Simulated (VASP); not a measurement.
Input of a VASP 6.6.1 run:

The input POSCAR:

```
Si2N2O                                  
1.0
    4.4645706415     -2.7598565097      0.0000000000
    4.4645706415      2.7598565097      0.0000000000
    0.0000000000      0.0000000000      4.8669828722
  Si              N               O             
     4     4     2
Direct
     0.0260604783167670    0.3275072258990752    0.2710152116966925
     0.9739395216832329    0.6724927741009249    0.7710152116966926
     0.3275072258990752    0.0260604783167670    0.7710152116966926
     0.6724927741009249    0.9739395216832329    0.2710152116966925
     0.0946769391263338    0.3424890553361676    0.6159670330452961
     0.9053230608736662    0.6575109446638324    0.1159670330452960
     0.3424890553361676    0.0946769391263338    0.1159670330452960
     0.6575109446638324    0.9053230608736662    0.6159670330452961
     0.7891731649789019    0.2108268350210982    0.2187565205160339
     0.2108268350210982    0.7891731649789019    0.7187565205160340
```

INCAR.step1

```
SYSTEM = Si2N2O
PREC     = Accurate       ! precision mode
ENCUT    = 600            ! plane-wave cutoff, eV
EDIFF    = 1E-6           ! SCF threshold, eV
ISMEAR   = 0              ! smearing method
SIGMA    = 0.02           ! smearing width, eV
LREAL    = .False.        ! projectors in reciprocal space
LASPH    = .True.         ! aspherical terms in the spheres
NELM     = 120            ! most SCF steps
ALGO     = Normal         ! electronic algorithm
ISIF     = 2              ! what is computed and relaxed
LWAVE    = .False.        ! write WAVECAR
LCHARG   = .True.         ! write CHGCAR
GGA      = PS             ! functional
NBANDS   = 35             ! bands
KPAR     = 4
```

File KPOINTS.step1:

```
Automatic mesh
0
Gamma
  8 8 8
  0 0 0
```

File INCAR.step2:

```
SYSTEM = Si2N2O
PREC     = Accurate       ! precision mode
ENCUT    = 600            ! plane-wave cutoff, eV
EDIFF    = 1E-6           ! SCF threshold, eV
ISMEAR   = 0              ! smearing method
SIGMA    = 0.05           ! smearing width, eV
LREAL    = .False.        ! projectors in reciprocal space
LASPH    = .True.         ! aspherical terms in the spheres
NELM     = 120            ! most SCF steps
ALGO     = Normal         ! electronic algorithm
ISIF     = 2              ! what is computed and relaxed
LWAVE    = .False.        ! write WAVECAR
LCHARG   = .False.        ! write CHGCAR
GGA      = PS             ! functional
NBANDS   = 35             ! bands
KPAR     = 4            
ICHARG   = 11             ! starting density
```

Contents of KPOINTS.step2:

```
path GXSRAZGYX1A1TY,ZT
15
line-mode
reciprocal
 0.0000000000  0.0000000000  0.0000000000  G
 0.3458382174 -0.3458382174  0.0000000000  X

 0.3458382174 -0.3458382174  0.0000000000  X
 0.0000000000 -0.5000000000  0.0000000000  S

 0.0000000000 -0.5000000000  0.0000000000  S
 0.0000000000 -0.5000000000 -0.5000000000  R

 0.0000000000 -0.5000000000 -0.5000000000  R
 0.3458382174 -0.3458382174 -0.5000000000  A

 0.3458382174 -0.3458382174 -0.5000000000  A
 0.0000000000  0.0000000000 -0.5000000000  Z

 0.0000000000  0.0000000000 -0.5000000000  Z
 0.0000000000  0.0000000000  0.0000000000  G

 0.0000000000  0.0000000000  0.0000000000  G
-0.5000000000 -0.5000000000  0.0000000000  Y

-0.5000000000 -0.5000000000  0.0000000000  Y
-0.3458382174 -0.6541617826  0.0000000000  X1

-0.3458382174 -0.6541617826  0.0000000000  X1
-0.3458382174 -0.6541617826 -0.5000000000  A1

-0.3458382174 -0.6541617826 -0.5000000000  A1
-0.5000000000 -0.5000000000 -0.5000000000  T

-0.5000000000 -0.5000000000 -0.5000000000  T
-0.5000000000 -0.5000000000  0.0000000000  Y

 0.0000000000  0.0000000000 -0.5000000000  Z
-0.5000000000 -0.5000000000 -0.5000000000  T
```

Potentials or basis: VASP PAW PBE potentials, release 64 (Si, N, O).

The run is started by

```bash
$ cat potpaw_PBE.64/Si/POTCAR potpaw_PBE.64/N/POTCAR potpaw_PBE.64/O/POTCAR > POTCAR
$ cp INCAR.step1 INCAR
$ cp KPOINTS.step1 KPOINTS
$ mpirun -np 4 vasp_std > vasp.out
$ cp INCAR.step2 INCAR
$ cp KPOINTS.step2 KPOINTS
$ mpirun -np 4 vasp_std > vasp.out
```

Task: Estimate the band gap along the path.

Result: 4.94 eV, direct.

Task: Estimate the band gap on the k mesh.

Result: 4.94 eV, direct.

Levels at the corners of the path, in eV from the valence-band top:
```
point  band 21  band 22  band 23  band 24  band 25  band 26  band 27  band 28
    Γ    -1.70    -1.07    -0.86     0.00     4.94     6.32     6.38     7.17
    X    -2.10    -1.10    -0.70    -0.54     6.43     6.77     7.11     7.31
    X    -2.10    -1.10    -0.70    -0.54     6.43     6.77     7.11     7.31
    S    -1.85    -1.31    -0.72    -0.42     6.74     6.76     6.90     6.96
    S    -1.85    -1.31    -0.72    -0.42     6.74     6.76     6.90     6.96
    R    -1.48    -1.48    -0.69    -0.69     6.75     6.75     6.85     6.85
    R    -1.48    -1.48    -0.69    -0.69     6.75     6.75     6.85     6.85
    A    -1.32    -1.32    -1.04    -1.04     6.50     6.50     6.95     6.95
    A    -1.32    -1.32    -1.04    -1.04     6.50     6.50     6.95     6.95
    Z    -1.46    -1.46    -0.23    -0.23     5.70     5.70     6.27     6.27
    Z    -1.46    -1.46    -0.23    -0.23     5.70     5.70     6.27     6.27
    Γ    -1.70    -1.07    -0.86     0.00     4.94     6.32     6.38     7.17
    Γ    -1.70    -1.07    -0.86     0.00     4.94     6.32     6.38     7.17
    Y    -2.20    -0.98    -0.48    -0.26     6.23     6.53     6.96     7.29
    Y    -2.20    -0.98    -0.48    -0.26     6.23     6.53     6.96     7.29
   X1    -2.10    -1.10    -0.70    -0.54     6.43     6.77     7.11     7.31
   X1    -2.10    -1.10    -0.70    -0.54     6.43     6.77     7.11     7.31
   A1    -1.32    -1.32    -1.04    -1.04     6.50     6.50     6.95     6.95
   A1    -1.32    -1.32    -1.04    -1.04     6.50     6.50     6.95     6.95
    T    -1.59    -1.59    -0.64    -0.64     5.95     5.95     6.87     6.87
    T    -1.59    -1.59    -0.64    -0.64     5.95     5.95     6.87     6.87
    Y    -2.20    -0.98    -0.48    -0.26     6.23     6.53     6.96     7.29
    Z    -1.46    -1.46    -0.23    -0.23     5.70     5.70     6.27     6.27
    T    -1.59    -1.59    -0.64    -0.64     5.95     5.95     6.87     6.87
```

Caveat: the log is that of the step along the path at fixed density, whose energy, stress, charges and moments have no meaning. Expect the measured gap to be larger: semilocal functionals such as PBEsol lack the derivative discontinuity.

Time and hardware: the PBEsol band structure behind this (10 atoms in its input) took 3.6 min of wall time on 4 MPI ranks of Intel Xeon Platinum 8488C (Sapphire Rapids). The host was shared, so the time is rough.
